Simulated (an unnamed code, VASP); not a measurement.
# Cross-check of BP (F-43m) between VASP and the unnamed code, part 2 of 3

One calculation is typed for both programs; each brings its own data sets. How far apart do they land? The cell is taken from a series of runs on this material, whose earlier steps may have relaxed, scaled, displaced or heated it; both programs get it as it stands.

VASP 6.6.1 and the unnamed code.

So far. Step 2 (VASP: single point, r2SCAN, pair 1): The run ends at a pressure of -13.07 GPa.

## 5. VASP: single point, r2SCAN, pair 2

Level of this step: r2SCAN; plane waves and PAW (B, P) (VASP).

A single point takes one fixed geometry, so differences don't come from the geometry; what else differs is listed under the comparison. This pair takes another cell of the material, with 54 atoms against 2 for the pair before.

Input file INCAR:

```
SYSTEM = BP
PREC = Accurate
ENCUT = 460
EDIFF = 1E-06
NELM = 120
ISMEAR = -1
SIGMA = 0.01
LREAL = Auto
ALGO = Normal
METAGGA = R2SCAN
LASPH = .TRUE.
NBANDS = 152
LORBIT = 11
LWAVE = .FALSE.
LCHARG = .FALSE.
ISIF = 2
ISYM = 2
GGA_COMPAT = .FALSE.
EFERMI = MIDGAP
LMIXTAU = .TRUE.
NCORE = 2
```

Input file POSCAR:

```
BP
1.0
    0.0000000000      7.0086929125      7.0086929125
    7.0086929125      0.0000000000      7.0086929125
    7.0086929125      7.0086929125      0.0000000000
B P
27 27
Direct
    0.0000000000      0.0000000000      1.0000000000
    0.0000000000      0.0000000000      0.3333333333
    0.0000000000      0.0000000000      0.6666666667
    0.0000000000      0.3333333333      1.0000000000
    0.0000000000      0.3333333333      0.3333333333
    0.0000000000      0.3333333333      0.6666666667
    0.0000000000      0.6666666667      1.0000000000
    0.0000000000      0.6666666667      0.3333333333
    0.0000000000      0.6666666667      0.6666666667
    0.3333333333      0.0000000000      1.0000000000
    0.3333333333      0.0000000000      0.3333333333
    0.3333333333      0.0000000000      0.6666666667
    0.3333333333      0.3333333333      1.0000000000
    0.3333333333      0.3333333333      0.3333333333
    0.3333333333      0.3333333333      0.6666666667
    0.3333333333      0.6666666667      1.0000000000
    0.3333333333      0.6666666667      0.3333333333
    0.3333333333      0.6666666667      0.6666666667
    0.6666666667      0.0000000000      1.0000000000
    0.6666666667      0.0000000000      0.3333333333
    0.6666666667      0.0000000000      0.6666666667
    0.6666666667      0.3333333333      1.0000000000
    0.6666666667      0.3333333333      0.3333333333
    0.6666666667      0.3333333333      0.6666666667
    0.6666666667      0.6666666667      1.0000000000
    0.6666666667      0.6666666667      0.3333333333
    0.6666666667      0.6666666667      0.6666666667
    0.2500000000      0.2500000000      0.2500000000
    0.2500000000      0.2500000000      0.5833333333
    0.2500000000      0.2500000000      0.9166666667
    0.2500000000      0.5833333333      0.2500000000
    0.2500000000      0.5833333333      0.5833333333
    0.2500000000      0.5833333333      0.9166666667
    0.2500000000      0.9166666667      0.2500000000
    0.2500000000      0.9166666667      0.5833333333
    0.2500000000      0.9166666667      0.9166666667
    0.5833333333      0.2500000000      0.2500000000
    0.5833333333      0.2500000000      0.5833333333
    0.5833333333      0.2500000000      0.9166666667
    0.5833333333      0.5833333333      0.2500000000
    0.5833333333      0.5833333333      0.5833333333
    0.5833333333      0.5833333333      0.9166666667
    0.5833333333      0.9166666667      0.2500000000
    0.5833333333      0.9166666667      0.5833333333
    0.5833333333      0.9166666667      0.9166666667
    0.9166666667      0.2500000000      0.2500000000
    0.9166666667      0.2500000000      0.5833333333
    0.9166666667      0.2500000000      0.9166666667
    0.9166666667      0.5833333333      0.2500000000
    0.9166666667      0.5833333333      0.5833333333
    0.9166666667      0.5833333333      0.9166666667
    0.9166666667      0.9166666667      0.2500000000
    0.9166666667      0.9166666667      0.5833333333
    0.9166666667      0.9166666667      0.9166666667
```

Input file KPOINTS:

```
Points of the shifted mesh
1
Reciprocal
 0.2500000000  0.2500000000  0.2500000000 1
```

PAW data sets: B and P (PBE family, release 64).

Launch:

```bash
> mpirun -np 8 vasp_std
```

Numbers of over 12 decimals in the logs are rounded to 6 here.

The log of the run:

```text
[banner, memory and clock lines left out]
running    8 mpi-ranks, on    1 nodes
[...]
[... a notice as in an earlier step ...]

 LDA part: xc-table for (None), standard interpolation
 POSCAR, INCAR and KPOINTS ok, starting setup
[...]
entering main loop
       N       E                     dE             d eps       ncg     rms          rms(c)
DAV:   1     0.484145863317E+03    0.48415E+03   -0.89933E+04   304   0.118E+03
DAV:   2    -0.440765374891E+03   -0.92491E+03   -0.86706E+03   368   0.208E+02
DAV:   3    -0.503333947769E+03   -0.62569E+02   -0.61171E+02   368   0.503E+01
DAV:   4    -0.505009599408E+03   -0.16757E+01   -0.16592E+01   392   0.825E+00
[...]
DAV:  18    -0.457168270239E+03    0.14625E-04   -0.57278E-06   336   0.794E-03    0.221E-03
DAV:  19    -0.457168278266E+03   -0.80274E-05   -0.10502E-06   208   0.354E-03    0.125E-03
DAV:  20    -0.457168277511E+03    0.75546E-06   -0.15183E-07   200   0.890E-04
   1 F= -.45716828E+03 E0= -.45716828E+03  d E =0.000000E+00
```

From OUTCAR (step 5):

```text
  Total      -50.0050228    -50.0050228    -50.0050228      0.0000000      0.0000000      0.0000000
  in kB     -116.3544832   -116.3544832   -116.3544832      0.0000000      0.0000000      0.0000000
  external PRESSURE =    -116.3544832 kB  Pullay stress =       0.0000000 kB

 POSITION                                       TOTAL-FORCE (eV/Angst)
 -----------------------------------------------------------------------------------
      0.00000      0.00000      0.00000         0.000000      0.000000      0.000000
      2.33623      2.33623      0.00000        -0.000000     -0.000000     -0.000000
      4.67246      4.67246      0.00000         0.000000     -0.000000     -0.000000
      2.33623      0.00000      2.33623         0.000000      0.000000      0.000000
      4.67246      2.33623      2.33623        -0.000000      0.000000      0.000000
      7.00869      4.67246      2.33623         0.000000     -0.000000     -0.000000
      4.67246      0.00000      4.67246        -0.000000      0.000000      0.000000
      7.00869      2.33623      4.67246        -0.000000     -0.000000     -0.000000
      9.34492      4.67246      4.67246         0.000000      0.000000      0.000000
      0.00000      2.33623      2.33623         0.000000      0.000000      0.000000
      2.33623      4.67246      2.33623        -0.000000     -0.000000     -0.000000
      4.67246      7.00869      2.33623         0.000000     -0.000000     -0.000000
      2.33623      2.33623      4.67246         0.000000      0.000000      0.000000
      4.67246      4.67246      4.67246        -0.000000      0.000000      0.000000
[...]
-----------------------------------------------------------------------------------
    total drift:                               -0.000001     -0.000001     -0.000001

  FREE ENERGIE OF THE ION-ELECTRON SYSTEM (eV)
  ---------------------------------------------------
  free  energy   TOTEN  =      -457.1682775109 eV

  energy  without entropy=     -457.1682775109  energy(sigma->0) =     -457.16827751

[... 3 further parts left out ...]
[key lines of the parts left out:]
E-fermi :   7.2650
```

The run ends at a pressure of -11.64 GPa.

## 6. The unnamed code: single point, r2SCAN, pair 2

The same cell, functional, mesh and smearing now go to the unnamed code.

The cell is taken from a series of runs on this material, whose earlier steps may have relaxed, scaled, displaced or heated it; both programs get it as it stands.

Input file input.yaml:

```yaml
crystal:
  lattice:
    - [0.0, 7.0086929125, 7.0086929125]
    - [7.0086929125, 0.0, 7.0086929125]
    - [7.0086929125, 7.0086929125, 0.0]
  atoms:
    - { symbol: B, position: [0.0, 0.0, 0.0] }
    - { symbol: P, position: [0.25, 0.25, 0.25] }
    - { symbol: B, position: [0.0, 0.0, 0.3333333333] }
    - { symbol: P, position: [0.25, 0.25, 0.5833333333] }
    - { symbol: B, position: [0.0, 0.0, 0.6666666667] }
    - { symbol: P, position: [0.25, 0.25, 0.9166666667] }
    - { symbol: B, position: [0.0, 0.3333333333, 0.0] }
    - { symbol: P, position: [0.25, 0.5833333333, 0.25] }
    - { symbol: B, position: [0.0, 0.3333333333, 0.3333333333] }
    - { symbol: P, position: [0.25, 0.5833333333, 0.5833333333] }
    - { symbol: B, position: [0.0, 0.3333333333, 0.6666666667] }
    - { symbol: P, position: [0.25, 0.5833333333, 0.9166666667] }
    - { symbol: B, position: [0.0, 0.6666666667, 0.0] }
    - { symbol: P, position: [0.25, 0.9166666667, 0.25] }
    - { symbol: B, position: [0.0, 0.6666666667, 0.3333333333] }
    - { symbol: P, position: [0.25, 0.9166666667, 0.5833333333] }
    - { symbol: B, position: [0.0, 0.6666666667, 0.6666666667] }
    - { symbol: P, position: [0.25, 0.9166666667, 0.9166666667] }
    - { symbol: B, position: [0.3333333333, 0.0, 0.0] }
    - { symbol: P, position: [0.5833333333, 0.25, 0.25] }
    - { symbol: B, position: [0.3333333333, 0.0, 0.3333333333] }
    - { symbol: P, position: [0.5833333333, 0.25, 0.5833333333] }
    - { symbol: B, position: [0.3333333333, 0.0, 0.6666666667] }
    - { symbol: P, position: [0.5833333333, 0.25, 0.9166666667] }
    - { symbol: B, position: [0.3333333333, 0.3333333333, 0.0] }
    - { symbol: P, position: [0.5833333333, 0.5833333333, 0.25] }
    - { symbol: B, position: [0.3333333333, 0.3333333333, 0.3333333333] }
    - { symbol: P, position: [0.5833333333, 0.5833333333, 0.5833333333] }
    - { symbol: B, position: [0.3333333333, 0.3333333333, 0.6666666667] }
    - { symbol: P, position: [0.5833333333, 0.5833333333, 0.9166666667] }
    - { symbol: B, position: [0.3333333333, 0.6666666667, 0.0] }
    - { symbol: P, position: [0.5833333333, 0.9166666667, 0.25] }
    - { symbol: B, position: [0.3333333333, 0.6666666667, 0.3333333333] }
    - { symbol: P, position: [0.5833333333, 0.9166666667, 0.5833333333] }
    - { symbol: B, position: [0.3333333333, 0.6666666667, 0.6666666667] }
    - { symbol: P, position: [0.5833333333, 0.9166666667, 0.9166666667] }
    - { symbol: B, position: [0.6666666667, 0.0, 0.0] }
    - { symbol: P, position: [0.9166666667, 0.25, 0.25] }
    - { symbol: B, position: [0.6666666667, 0.0, 0.3333333333] }
    - { symbol: P, position: [0.9166666667, 0.25, 0.5833333333] }
    - { symbol: B, position: [0.6666666667, 0.0, 0.6666666667] }
    - { symbol: P, position: [0.9166666667, 0.25, 0.9166666667] }
    - { symbol: B, position: [0.6666666667, 0.3333333333, 0.0] }
    - { symbol: P, position: [0.9166666667, 0.5833333333, 0.25] }
    - { symbol: B, position: [0.6666666667, 0.3333333333, 0.3333333333] }
    - { symbol: P, position: [0.9166666667, 0.5833333333, 0.5833333333] }
    - { symbol: B, position: [0.6666666667, 0.3333333333, 0.6666666667] }
    - { symbol: P, position: [0.9166666667, 0.5833333333, 0.9166666667] }
    - { symbol: B, position: [0.6666666667, 0.6666666667, 0.0] }
    - { symbol: P, position: [0.9166666667, 0.9166666667, 0.25] }
    - { symbol: B, position: [0.6666666667, 0.6666666667, 0.3333333333] }
    - { symbol: P, position: [0.9166666667, 0.9166666667, 0.5833333333] }
    - { symbol: B, position: [0.6666666667, 0.6666666667, 0.6666666667] }
    - { symbol: P, position: [0.9166666667, 0.9166666667, 0.9166666667] }
basis:
  ecutwfc: 500
  xc_grid: 2
hamiltonian:
  xc: r2scan
  pseudopotentials: { kind: paw, paw: { folder: soft_1 } }
kpoints:
  mp_grid: { grid: [1, 1, 1], shift: [0.25, 0.25, 0.25] }
scf:
  occupations: { method: fermi_dirac, width: 0.01 }
  max_iter: 80
```

Launch:

```bash
> dft run input.yaml --threads 4 --pin off --max-ram 7536MiB --backend cpu --events-out ev --progress --plain --runs-dir out
```

The log of the run:

```text
[...]
Crystal: 54 atoms, lattice volume = 688.559 Å³
Basis set: ecut = 500 eV, 17477 PW (Γ), exchange–correlation on 150×150×150 points (8 copies of the dense FFT grid, shifted against one another)
Bands: 162, of which v1, the nominal top of the filled ones, is band 108 counted from 1 (107 counted from 0)
Symmetry: 162 space group operations
k-points: 1
[...]
SCF iter   7: F=-24740.466773 eV  HF=-24740.466773 eV  |F-HF|=8.79e-9  |Δ(HF+E_count)|=   9.68e-8  Δρ=1.92e-6  dr2=2.91e-8  dr2_τ=1.74e-9  ethr=3.19e-10  ⟨swp⟩=3.0  Hψ=303  notcnv=0
SCF 1 converged in 7 iterations: F = -24740.466773 eV  dr2 = 2.91e-8
[...]
SCF converged after 7 iterations
Free energy (F): -24740.466773 eV
[...]
Internal energy: -24740.466773 eV  (E = F + TS)
E sigma→0 (E₀):  -24740.466773 eV
Fermi energy:    8.914911 eV
[...]
```

Wall time 5.8 s (4 threads of Arm Neoverse V1, shared host); peak memory 1.2 GiB.

## 7. Comparison

What differs besides the data sets and the points named for the pairs above, as far as they apply: the cutoff is 500 eV in the unnamed code and 460 eV in VASP (PREC = Accurate, projectors in real space). Total energies have different zeros and are not compared.

Both answers:

| quantity | unnamed code | VASP | difference |
| --- | --- | --- | --- |
| gap on the k mesh (eV) | 2.096 | 2.112 | -0.016 |

A gap on the mesh is an upper bound, since the band edges may lie between its points.

(Part 2 of 3 ends here.)

[Lines on the potential files, build, host, timing and source positions are cut from VASP's logs without a mark.]

[Logs are printed without paths, hosts, clocks, repeated set-up lines and the standing remarks that a program may print on its own settings, such as how far it seeks lower states.]

[Hosts, paths, dates, database ids (printed as entryN), source tags and the programs' standing remarks are cut or masked in the printed files.]

[VASP runs that did not converge can be left out without a line of their own.]
